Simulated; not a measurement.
**Ti: relaxing cell and atoms**

Aim: for Ti, one run (relaxing cell and atoms).

Method: DFT PBE, scalar-relativistic, plane waves, PAW.

**The experiment to reproduce.**

From “Impact of oxygen ordering on titanium lattice parameters”, 2024, arxiv:2402.07147, for a bulk crystal of Ti at 298 K: lattice constant a 2.9536 ± 0.0001 Å; lattice constant c 4.685 ± 0.0001 Å.

How close the calculation comes is told below.

## (1) The starting structure

The structure is hexagonal, space group P6_3/mmc (No. 194). Conventional cell: a = 2.950 Å, b = 2.950 Å, c = 4.680 Å, α = 90.00°, β = 90.00°, γ = 120.00°. Ti (site symmetry -6m2) is surrounded by 12 Ti at 2.89 to 2.95 Å.

Structure file:

```
CELL_PARAMETERS angstrom
2.95000 0.00000 0.00000
-1.47500 2.55477 0.00000
0.00000 0.00000 4.68000
ATOMIC_POSITIONS crystal
Ti 0.33333 0.66667 0.25000
Ti 0.66667 0.33333 0.75000
```

The structure rests on an entry of the Crystallography Open Database; cell or positions may have been set otherwise for this series.

## (2) Relaxing cell and atoms: Ti, no spin

input.yaml

```yaml
crystal:
  lattice:
    - [2.95, 0.0, 0.0]
    - [-1.475, 2.5547749412, 0.0]
    - [0.0, 0.0, 4.68]
  atoms:
    - { symbol: Ti, position: [0.3333333333, 0.6666666667, 0.25] }
    - { symbol: Ti, position: [0.6666666667, 0.3333333333, 0.75] }
scf:
  occupations: { method: methfessel_paxton, width: 0.1 }
output:
  forces: true
  stress: true
  eigenvalues: true
  write_density: true
  write_potential: true
  elf: true
  volumetric_format: npy
kpoints:
  mp_grid: { grid: [18, 18, 10] }
hamiltonian:
  xc: pbe
relax:
  f_tol: 0.01
  adjacent_minimum: "off"
  cell: { stress_tol: 0.05 }
```

On the command line:

```sh
$ dft run input.yaml --threads 4 --pin off --max-ram 10240MiB --backend cpu --events-out ev --progress --plain --runs-dir out
```

Standard output:

```text
Warning: RAYON_NUM_THREADS=4 ignored (pool sized by the plan → 4); use --threads N
Engine: dft, aarch64-unknown-linux-gnu
Pseudopotentials: kind: paw
Pseudopotential: Ti, paw, valence charge 12, recommended cutoff 420 eV (normal), Ti.paw
Functional definition: PBE
  parameter kappa = 0.804
  parameter beta = 0.06672455060314922
  exchange = pbe_x(kappa = kappa, mu = beta*pi^2/3)
  correlation = pbe_c(beta = beta)
Crystal: 2 atoms, lattice volume = 35.271 Å³
Basis set: ecut = 420 eV, 687 PW (Γ), exchange–correlation on 40×40×64 points (8 copies of the dense FFT grid, shifted against one another)
Bands: 16, of which v1, the nominal top of the filled ones, is band 12 counted from 1 (11 counted from 0)
Symmetry: 24 space group operations
Space group: P63/mmc (ITA 194), of the structure as read, at distance tolerance 3.3e-5 Å
k-points: 222 of 3240
Non-local potential: Ti, projectors of the file, l = 0: 3, l = 1: 2, l = 2: 3, l = 3: 1
PAW form: soft (Blöchl's): semilocal exchange-correlation on the pseudo side does not see the compensation charge
PAW one-centre angular grid: Ti, 590 points (default); XC on 64 Gauss nodes
Initial density: superposition of atomic densities (neutral atoms: chi_scale 0, normalization atom), corrected by the library's trained network
Initial wavefunctions: pseudopotential atomic-orbital guess
Functional: x = pbe(κ = 0.804, μ = 0.2195149727645171), c = pbe(β = 0.06672455060314922)
SCF iter   1: F=—  HF=-4999.332447 eV  |F-HF|=—  |Δ(HF+E_count)|=         —  Δρ=5.06e-3  dr2=4.30e-3  ethr=1.77e-3  ⟨swp⟩=3.6  Hψ=14226  notcnv=0
preconditioner: auto → none  [metal: Δε(μ)=0.017 eV  Ē_g=2.797 eV  σ=0.100 eV  W_gap=0.14  n_scr=8 (ndim 8)  ℏωp=17.7 eV  f_vac=0.000  D(μ)=1.68/eV (n_scr^D=22)  sad-step TF]
SCF iter   2: F=—  HF=-4999.331467 eV  |F-HF|=—  |Δ(HF+E_count)|=   9.80e-4  S|Δr|=    0.00e0  Δρ=2.53e-3  dr2=1.15e-3  ethr=1.79e-5  ⟨swp⟩=1.0  Hψ=5330  notcnv=0
SCF iter   3: F=—  HF=-4999.331603 eV  |F-HF|=—  |Δ(HF+E_count)|=   1.36e-4  S|Δr|=    0.00e0  Δρ=3.24e-4  dr2=1.47e-5  ethr=4.78e-6  ⟨swp⟩=2.5  Hψ=5363  notcnv=0
SCF iter   4: F=—  HF=-4999.331637 eV  |F-HF|=—  |Δ(HF+E_count)|=   3.37e-5  S|Δr|=    0.00e0  Δρ=8.28e-5  dr2=2.04e-6  ethr=6.11e-8  ⟨swp⟩=2.4  Hψ=6158  notcnv=0
SCF iter   5: F=-4999.331636 eV  HF=-4999.331636 eV  |F-HF|=6.25e-10  |Δ(HF+E_count)|=   6.46e-7  S|Δr|=    0.00e0  Δρ=1.01e-5  dr2=2.30e-8  ethr=4.17e-10  ⟨swp⟩=5.0  Hψ=20643  notcnv=0
the search or the solves at the SCF's close seem to have found levels that the self-consistency loop had missed (the run counts 1). By its estimate they hold under 1e-12 electrons; where the run keeps them, the occupations were computed again with them
SCF 1 converged in 5 iterations: F = -4999.331636 eV  dr2 = 2.30e-8
relax step   1: F+E_penalty+E_count = -4999.33163590 eV  Δ(F+E_penalty+E_count) = +0.000e0 eV  max|allowed force component| = 5.435e-17 eV/Å  Δτ_max = 0.0000 Å  P = -1.571 GPa  Ω = 35.271 Å³  (5 SCF iters, dr2 threshold 1.00e-7 eV, accepted)
Crystal: 2 atoms, lattice volume = 34.153 Å³
Initial density: handed on by an earlier stage of this run
Initial wavefunctions: those handed on with the density
iter 1 solved again at ethr=2.20e-6 eV; its pass at ethr=3.10e-3 eV (dr2=5.29e-4 eV) is discarded
SCF iter   1: F=—  HF=-4999.330447 eV  |F-HF|=—  |Δ(HF+E_count)|=         —  Δρ=1.22e-3  dr2=5.31e-4  ethr=2.20e-6  ⟨swp⟩=2.0  Hψ=23602  notcnv=0
preconditioner: auto → none  [metal: Δε(μ)=0.024 eV  Ē_g=2.873 eV  σ=0.100 eV  W_gap=0.20  n_scr=8 (ndim 8)  ℏωp=18.0 eV  f_vac=0.000  D(μ)=1.60/eV (n_scr^D=22)]
SCF iter   2: F=—  HF=-4999.330358 eV  |F-HF|=—  |Δ(HF+E_count)|=   8.83e-5  S|Δr|=    0.00e0  Δρ=4.26e-4  dr2=2.85e-5  ethr=2.20e-6  ⟨swp⟩=2.8  Hψ=6072  notcnv=0
SCF iter   3: F=—  HF=-4999.330372 eV  |F-HF|=—  |Δ(HF+E_count)|=   1.36e-5  S|Δr|=    0.00e0  Δρ=1.47e-4  dr2=3.42e-6  ethr=1.19e-7  ⟨swp⟩=2.0  Hψ=4108  notcnv=0
SCF iter   4: F=-4999.330377 eV  HF=-4999.330377 eV  |F-HF|=9.46e-9  |Δ(HF+E_count)|=   4.97e-6  S|Δr|=    0.00e0  Δρ=1.35e-5  dr2=5.03e-8  ethr=8.33e-10  ⟨swp⟩=5.3  Hψ=19956  notcnv=0
SCF 2 converged in 4 iterations: F = -4999.330377 eV  dr2 = 5.03e-8
relax step   2: F+E_penalty+E_count = -4999.33037693 eV  Δ(F+E_penalty+E_count) = +1.259e-3 eV  max|allowed force component| = 3.701e-16 eV/Å  Δτ_max = 0.0000 Å  P = +2.070 GPa  Ω = 34.153 Å³  energy of the carried Pulay correction = +9.906e-5 eV  (4 SCF iters, dr2 threshold 2.00e-7 eV, rejected (line search))
Crystal: 2 atoms, lattice volume = 34.795 Å³
iter 1 solved again at ethr=6.91e-7 eV; its pass at ethr=3.10e-3 eV (dr2=1.66e-4 eV) is discarded
SCF iter   1: F=—  HF=-4999.334253 eV  |F-HF|=—  |Δ(HF+E_count)|=         —  Δρ=7.08e-4  dr2=1.84e-4  ethr=6.91e-7  ⟨swp⟩=2.0  Hψ=23371  notcnv=0
preconditioner: auto → none  [metal: Δε(μ)=0.022 eV  Ē_g=2.817 eV  σ=0.100 eV  W_gap=0.18  n_scr=8 (ndim 8)  ℏωp=17.8 eV  f_vac=0.000  D(μ)=1.66/eV (n_scr^D=22)]
SCF iter   2: F=—  HF=-4999.334222 eV  |F-HF|=—  |Δ(HF+E_count)|=   3.12e-5  S|Δr|=    0.00e0  Δρ=2.46e-4  dr2=9.67e-6  ethr=6.91e-7  ⟨swp⟩=3.0  Hψ=6352  notcnv=0
SCF iter   3: F=—  HF=-4999.334233 eV  |F-HF|=—  |Δ(HF+E_count)|=   1.12e-5  S|Δr|=    0.00e0  Δρ=8.55e-5  dr2=1.19e-6  ethr=4.03e-8  ⟨swp⟩=2.1  Hψ=4135  notcnv=0
SCF iter   4: F=—  HF=-4999.334235 eV  |F-HF|=—  |Δ(HF+E_count)|=   1.87e-6  S|Δr|=    0.00e0  Δρ=7.98e-6  dr2=1.77e-8  ethr=4.95e-9  ⟨swp⟩=2.0  Hψ=4328  notcnv=0
SCF iter   5: F=—  HF=-4999.334235 eV  |F-HF|=—  |Δ(HF+E_count)|=  9.95e-10  S|Δr|=    0.00e0  Δρ=1.07e-6  dr2=2.11e-10  ethr=7.37e-11  ⟨swp⟩=2.0  Hψ=4492  notcnv=0
SCF iter   6: F=-4999.334235 eV  HF=-4999.334235 eV  |F-HF|=9.09e-13  |Δ(HF+E_count)|=  7.73e-11  S|Δr|=    0.00e0  Δρ=1.52e-7  dr2=1.87e-12  ethr=1.00e-12  ⟨swp⟩=5.0  Hψ=13361  notcnv=0
SCF 3 converged in 6 iterations: F = -4999.334235 eV  dr2 = 1.87e-12
relax step   3: F+E_penalty+E_count = -4999.33423479 eV  Δ(F+E_penalty+E_count) = -2.599e-3 eV  max|allowed force component| = 3.753e-16 eV/Å  Δτ_max = 0.0000 Å  P = -0.082 GPa  Ω = 34.795 Å³  energy of the carried Pulay correction = +4.201e-5 eV  (6 SCF iters, accepted)
Crystal: 2 atoms, lattice volume = 34.768 Å³
iter 1 solved again at ethr=1.21e-9 eV; its pass at ethr=3.10e-3 eV (dr2=2.90e-7 eV) is discarded
SCF iter   1: F=—  HF=-4999.334244 eV  |F-HF|=—  |Δ(HF+E_count)|=         —  Δρ=3.80e-5  dr2=4.53e-7  ethr=1.21e-9  ⟨swp⟩=2.2  Hψ=23192  notcnv=0
preconditioner: auto → none  [metal: Δε(μ)=0.025 eV  Ē_g=2.823 eV  σ=0.100 eV  W_gap=0.21  n_scr=8 (ndim 8)  ℏωp=17.8 eV  f_vac=0.000  D(μ)=1.66/eV (n_scr^D=22)]
SCF iter   2: F=-4999.334250 eV  HF=-4999.334250 eV  |F-HF|=1.27e-8  |Δ(HF+E_count)|=   5.99e-6  S|Δr|=    0.00e0  Δρ=1.51e-5  dr2=3.12e-8  ethr=2.50e-10  ⟨swp⟩=4.7  Hψ=19804  notcnv=0
SCF 4 converged in 2 iterations: F = -4999.334250 eV  dr2 = 3.12e-8
relax step   4: F+E_penalty+E_count = -4999.33424978 eV  Δ(F+E_penalty+E_count) = -1.498e-5 eV  max|allowed force component| = 7.401e-16 eV/Å  Δτ_max = 0.0000 Å  P = +0.005 GPa  Ω = 34.768 Å³  energy of the carried Pulay correction = +4.444e-5 eV  (2 SCF iters, dr2 threshold 6.00e-8 eV, accepted)
Initial wavefunctions: pseudopotential atomic-orbital guess (no wavefunctions were taken with the density)
iter 1 solved again at ethr=7.57e-10 eV; its pass at ethr=3.10e-3 eV (dr2=1.82e-7 eV) is discarded
SCF iter   1: F=—  HF=-4999.334197 eV  |F-HF|=—  |Δ(HF+E_count)|=         —  Δρ=2.22e-5  dr2=4.63e-8  ethr=7.57e-10  ⟨swp⟩=3.1  Hψ=24892  notcnv=0
SCF iter   2: F=—  HF=-4999.334203 eV  |F-HF|=—  |Δ(HF+E_count)|=   6.06e-6  S|Δr|=    0.00e0  Δρ=1.04e-5  dr2=9.89e-9  ethr=1.93e-10  ⟨swp⟩=2.4  Hψ=5017  notcnv=0
SCF iter   3: F=—  HF=-4999.334203 eV  |F-HF|=—  |Δ(HF+E_count)|=   4.04e-9  S|Δr|=    0.00e0  Δρ=1.68e-6  dr2=7.59e-10  ethr=4.12e-11  ⟨swp⟩=2.3  Hψ=4930  notcnv=0
SCF iter   4: F=—  HF=-4999.334203 eV  |F-HF|=—  |Δ(HF+E_count)|=  7.55e-11  S|Δr|=    0.00e0  Δρ=4.81e-7  dr2=3.45e-11  ethr=3.16e-12  ⟨swp⟩=3.0  Hψ=6383  notcnv=0
SCF iter   5: F=-4999.334203 eV  HF=-4999.334203 eV  |F-HF|=1.82e-12  |Δ(HF+E_count)|=  3.18e-11  S|Δr|=    0.00e0  Δρ=1.46e-7  dr2=2.97e-12  ethr=1.00e-12  ⟨swp⟩=4.2  Hψ=12632  notcnv=0
SCF 5 converged in 5 iterations: F = -4999.334203 eV  dr2 = 2.97e-12
relax step   5: F+E_penalty+E_count = -4999.33420275 eV  Δ(F+E_penalty+E_count) = +4.703e-5 eV  max|allowed force component| = 7.957e-16 eV/Å  Δτ_max = 0.0000 Å  P = +0.008 GPa  Ω = 34.768 Å³  stress off target by 1.71e-2 GPa  SCF on the basis re-selected at this cell (its energy is not comparable with the rows above)  (5 SCF iters)
basis re-selected at this cell: Δ(F+E_penalty+E_count) = +4.703e-5 eV, ΔP = +0.002 GPa vs the last step (what re-selecting the basis moved, of the pressure what is left beyond the Pulay correction that the steps carried, after the strain that the cell walked since its last selection, with what the two solves' SCF thresholds leave and, on support functions, any second-order correction that the steps lacked; it is no measure of the basis error at this ecutwfc). This SCF's stress stands 1.71e-2 GPa from its target on what of the cell is left free (relax.cell.stress_tol is 5.00e-2 GPa) and its largest allowed force component is 7.96e-16 eV/Å (relax.f_tol is 1.00e-2 eV/Å): within both
SCF converged after 5 iterations
Stability not checked: this state was not tested for a lower state beside it, because cold or Methfessel-Paxton smearing, or corrected tetrahedra, fill the levels in a way that the test cannot read (fill_not_monotonic; see scf.lower_state_search)
Free energy (F): -4999.334203 eV
Harris-Foulkes:  -4999.334203 eV  (|F-HF|=1.82e-12)
Internal energy: -4999.335756 eV  (E = F + TS)
E sigma→0 (E₀):  -4999.334591 eV
Entropy (-TS):   0.001553 eV (0.777 meV/atom)
Fermi energy:    13.389542 eV
--- Per-component energies (eV) ---
  E_band       = -315.316008
  E_kinetic    = 544.658309
  E_local      = -1626.572061  (includes V_loc(G=0)·N_el)
  E_nonlocal   = 16.044791
  E_hartree    = 668.037127
  E_xc         = -194.931658
  E_vxc        = -243.868533  (∫ρ·V_xc dr)
  E_paw        = -2095.096248  (= ΣΔE_a)
  E_vpaw       = -341.652990  (= ΣTr[D̂ρ^β])
  E_aug_tail   = 0.000231  (compensation charges beyond the density's cutoff)
  E_ewald      = -2311.476246
  E_smearing   = 0.001553  (= −TS)
  E_closure    = -0.000000  (closes the sum)
  Σ components = -4999.334203   (vs F -4999.334203, Δ=0.00e0)
--- Forces (eV/Å), atoms counted from 1 ---
  atom   1  Ti    -0.00000000     0.00000000    -0.00000000
  atom   2  Ti     0.00000000    -0.00000000     0.00000000
  max |Σ_I F_I| component: 3.70e-17 eV/Å
--- Stress (GPa, compression-positive) ---
        0.017126      -0.000000      -0.000000
       -0.000000       0.017126       0.000000
       -0.000000       0.000000      -0.011144
  P = ⅓ Tr σ = 0.0077 GPa (0.077 kbar)
--- Band table (eV; the first three rows and the last of 222) ---
  k-point 0: bands = ["-43.4503", "-43.3122", "-20.0574", "-19.4123", "-19.4123", "-19.3463", "-19.3108", "-19.3108", "7.1839", "10.6860", "14.1345", "14.1433", "14.1433", "14.2621", "14.6442", "14.6442"]
  k-point 1: bands = ["-43.4470", "-43.3156", "-20.0406", "-19.4099", "-19.4099", "-19.3644", "-19.3133", "-19.3133", "7.2686", "10.6442", "13.9867", "14.1000", "14.1000", "14.2149", "14.5970", "14.5970"]
  k-point 2: bands = ["-43.4373", "-43.3255", "-19.9919", "-19.4169", "-19.4027", "-19.4027", "-19.3205", "-19.3205", "7.5180", "10.4883", "13.6682", "14.0225", "14.0225", "14.0806", "14.4744", "14.4744"]
  k-point 221: bands = ["-43.3007", "-43.3007", "-19.8686", "-19.8686", "-19.6816", "-19.6816", "-19.4399", "-19.4399", "12.1225", "12.1225", "12.2937", "12.2937", "13.1456", "13.1456", "15.0484", "15.0484"]
--- Relaxed structure (4 steps of the walk, 3 accepted, 1 SCFs on fresh bases) ---
  F+E_penalty+E_count = -4999.33420275 eV   max|allowed force component| = 7.957e-16 eV/Å   (the final SCF, on the basis selected at the relaxed cell)
  cell:  # Å, volume = 34.7679 Å³
    - [2.9384309347925117, 2.8873831141139306e-35, -8.662149342341794e-35]
    - [-1.4692154673962559, 2.5447558367963707, -4.923323633186203e-19]
    - [-1.8322648100282354e-34, -9.01885885597841e-19, 4.64961284042425]
  atoms:
    - { symbol: Ti, position: [0.3333333333333333, 0.6666666666666666, 0.25] }
    - { symbol: Ti, position: [0.6666666666666666, 0.3333333333333333, 0.75] }
```

Run time: 8.3 s. Hardware: 4 threads of Arm Neoverse V2, shared host; peak memory 0.43 GiB.

Step by step:

| step | energy from step 1 (eV/cell) | largest force component (eV/Å) | pressure (GPa) | volume (Å³) |
| --- | --- | --- | --- | --- |
| 1 | 0.0000 | 0.0000 | -1.57 | 35.27 |
| 2 | 0.0013 | 0.0000 | 2.07 | 34.15 |
| 3 | -0.0026 | 0.0000 | -0.08 | 34.79 |
| 4 | -0.0026 | 0.0000 | 0.01 | 34.77 |
| 5 | -0.0026 | 0.0000 | 0.01 | 34.77 |

Step 1 is the start. Step 5 repeats the geometry before it on a plane-wave basis chosen anew for that cell, so its energy need not be comparable with the rows above. Step 2 was tried and not accepted.

|  | before | after | change |
| --- | --- | --- | --- |
| a (Å) | 2.950 | 2.938 | -0.4 % |
| b (Å) | 2.950 | 2.938 | -0.4 % |
| c (Å) | 4.680 | 4.650 | -0.6 % |
| volume (Å³/atom) | 17.64 | 17.38 | -1.4 % |
| shortest distance (Å) | 2.894 | 2.878 | -0.6 % |
| space group (0.01 Å) | P6_3/mmc | P6_3/mmc | same |

Forces and stress were held to the start's 24 operations: a distortion of lower symmetry was not tested.

Density in a lattice plane of the grid's cell (edges 2.94 and 4.65 Å, at 0.333 of the third edge), which holds Ti.

Values in e/Å³, 12 rows by 8 columns:
```
0.20 0.18 0.18 0.23 0.54 1.18 1.00 0.37
0.30 0.19 0.20 0.52 3.17 6.97 6.07 1.78
0.39 0.20 0.22 0.90 5.61 9.93 9.17 3.44
0.30 0.19 0.20 0.52 3.17 6.97 6.07 1.78
0.20 0.18 0.18 0.23 0.54 1.18 1.00 0.37
0.18 0.18 0.18 0.18 0.21 0.25 0.24 0.20
0.20 0.22 0.21 0.20 0.20 0.21 0.21 0.20
0.30 0.44 0.39 0.26 0.22 0.22 0.22 0.22
0.39 0.72 0.61 0.33 0.24 0.23 0.23 0.25
0.30 0.44 0.39 0.26 0.22 0.22 0.22 0.22
0.20 0.22 0.21 0.20 0.20 0.21 0.21 0.20
0.18 0.18 0.18 0.18 0.21 0.25 0.24 0.20
```
Columns run along the first of these edges and rows up along the second, over one cell in 8 and 12 even steps from the bottom left corner. Atoms in the plane (fractional): Ti at (0.67, 0.75).

ELF in the same plane.

Values, 12 rows by 8 columns:
```
0.17 0.46 0.37 0.13 0.22 0.46 0.41 0.14
0.12 0.30 0.21 0.21 0.59 0.52 0.57 0.51
0.17 0.23 0.17 0.34 0.57 0.06 0.19 0.64
0.12 0.30 0.21 0.21 0.59 0.52 0.57 0.51
0.17 0.46 0.37 0.13 0.22 0.46 0.41 0.14
0.32 0.38 0.37 0.29 0.22 0.21 0.21 0.24
0.17 0.12 0.13 0.23 0.47 0.62 0.59 0.39
0.12 0.18 0.15 0.14 0.42 0.71 0.65 0.29
0.16 0.32 0.28 0.15 0.38 0.70 0.64 0.25
0.12 0.18 0.15 0.14 0.42 0.71 0.65 0.29
0.17 0.12 0.13 0.23 0.47 0.62 0.59 0.39
0.32 0.38 0.37 0.29 0.22 0.21 0.21 0.24
```
Columns run along the first of these edges and rows up along the second, over one cell in 8 and 12 even steps from the bottom left corner. Atoms in the plane (fractional): Ti at (0.67, 0.75).

Both are smooth fields of the valence electrons: close to the nuclei they are not physical.

The highest ELF values outside the cores: 0.77 between the atoms, 2.1 Å from Ti.

## (3) The runs side by side

| step | volume (Å³/atom) | pressure (GPa) | energy (eV) | gap on the mesh (eV) | time |
| --- | --- | --- | --- | --- | --- |
| 2 | 17.38 | 0.0 | -4999.335 | 0.00 | 8.3 s |

```
            quantity                                                                       value
relaxed cell, step 2  a = 2.938 Å, b = 2.938 Å, c = 4.650 Å, α = 90.00°, β = 90.00°, γ = 120.00°
```

**Reading.** Against the measured lattice constant a of Ti, 2.9536 Å (298 K; “Impact of oxygen ordering on titanium lattice parameters”, 2024, arxiv:2402.07147), the calculated 2.938 Å is off by -0.5 %. 4 values of this kind are on record (2.9536 to 2.9646 Å); this one was drawn at random, colder ones first, those with a stated uncertainty first. Measured lattice constant c of Ti: 4.685 Å (298 K; “Impact of oxygen ordering on titanium lattice parameters”, 2024, arxiv:2402.07147). This calculation gives 4.650 Å (-0.8 %). 4 values of this kind are on record (4.685 to 4.7036 Å); this one was drawn at random, colder ones first, those with a stated uncertainty first. That is the cell relaxed with PBE, without thermal expansion or zero-point motion.
